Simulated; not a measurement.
# Debugging a calculation of Al3Ru2

Intended: Al3Ru2, r2SCAN, plane waves and PAW. The input:

```yaml
crystal:
  lattice:
    - [-1.538900875, 1.538900875, 7.14310203]
    - [1.538900875, -1.538900875, 7.14310203]
    - [1.538900875, 1.538900875, -7.14310203]
  atoms:
    - { symbol: Al, position: [0.0, 0.0, 0.0] }
    - { symbol: Al, position: [0.80618462, 0.80618462, 0.0] }
    - { symbol: Al, position: [0.19381538, 0.19381538, 0.0] }
    - { symbol: Ru, position: [0.60586857, 0.60586857, 0.0] }
    - { symbol: Ru, position: [0.39413143, 0.39413143, 0.0] }
basis:
  ecutwfc: 500
kpoints:
  mp_grid: { grid: [16, 16, 16] }
hamiltonian:
  xc: r2scan
scf:
  occupations: { method: gaussian, width: 0.1 }
  max_iter: 2
output:
  forces: true
  stress: true
  eigenvalues: true
```

Command:

```bash
dft run input.yaml --threads 1 --pin off --max-ram 2560MiB --backend cpu --events-out ev --progress --plain --runs-dir out
```

From the log (HF is the Harris–Foulkes energy, dr2 the density residual in eV):

```text
basis.fft_grid_basis auto: the FFT boxes are laid along the combinations [[1, 0, 1], [0, 1, 1], [0, 0, 1]] of the cell's own vectors, 3.078, 3.078 and 7.467 Å long. The dense box has 24×24×60 points. Along the cell's own vectors, as sized, it would have 60×60×60, 6.25 times as many. Of the 16 symmetry operations that the crystal satisfies within crystal.symmetry.tolerance (time reversal apart …
Pseudopotential: Al, paw, valence charge 3, recommended cutoff 500 eV (meta_gga)
Pseudopotential: Ru, paw, valence charge 16, recommended cutoff 500 eV (meta_gga)
Crystal: 5 atoms, lattice volume = 67.666 Å³
Basis set: ecut = 500 eV, 1735 PW (Γ), FFT grids on a1+a3, a2+a3, a3, exchange–correlation on 96×96×240 points (64 copies of the dense FFT grid, shifted against one another)
Bands: 26, of which v1, the nominal top of the filled ones, is band 21 counted from 1 (20 counted from 0)
Symmetry: 16 space group operations
Space group: I4/mmm (ITA 139), of the structure as read, at distance tolerance 4.1e-5 Å
k-points: 349 of 4096
PAW frozen core: Al, regenerated for the run's functional (the file was generated under x = pbe(κ = 0.804, μ = 0.2195), c = pbe(β = 0.0667))
PAW frozen core: Ru, regenerated for the run's functional (the file was generated under x = pbe(κ = 0.804, μ = 0.2195), c = pbe(β = 0.0667))
Initial density: superposition of atomic densities, corrected by the library's trained network
SCF iter   1: HF=-13406.448765 eV  Δρ=8.23e-3  dr2=5.18e-2  dr2_τ=6.14e-2
SCF iter   2: HF=-13406.490441 eV  Δρ=5.21e-3  dr2=1.73e-2  dr2_τ=8.39e-4
Error: did not converge after 2 iterations: dr2 = 1.73e-2 (threshold 1.00e-7), under the density mixer `msr1`, which `scf.mixing.algorithm: auto` chose by the deck's other keys (type `scf.mixing.algorithm: msr1` to keep it); raise `scf.max_iter`, which need not help a stalled SCF …
```

Question: Why did this happen?

Answer: The fault is too few SCF iterations allowed. The limit came before the density residual met its threshold. The cure is a higher or no limit.

The change to the input:

```diff
 scf:
-  max_iter: 2
```

Result of the mended run: no gap, a pressure of -0.22 GPa.

Time of the mended run: 76 s on 1 thread of Intel(R) Xeon(R) Platinum 8259CL CPU @ 2.50GHz (Skylake/Cascade Lake), on a shared host, peak memory 0.96 GiB.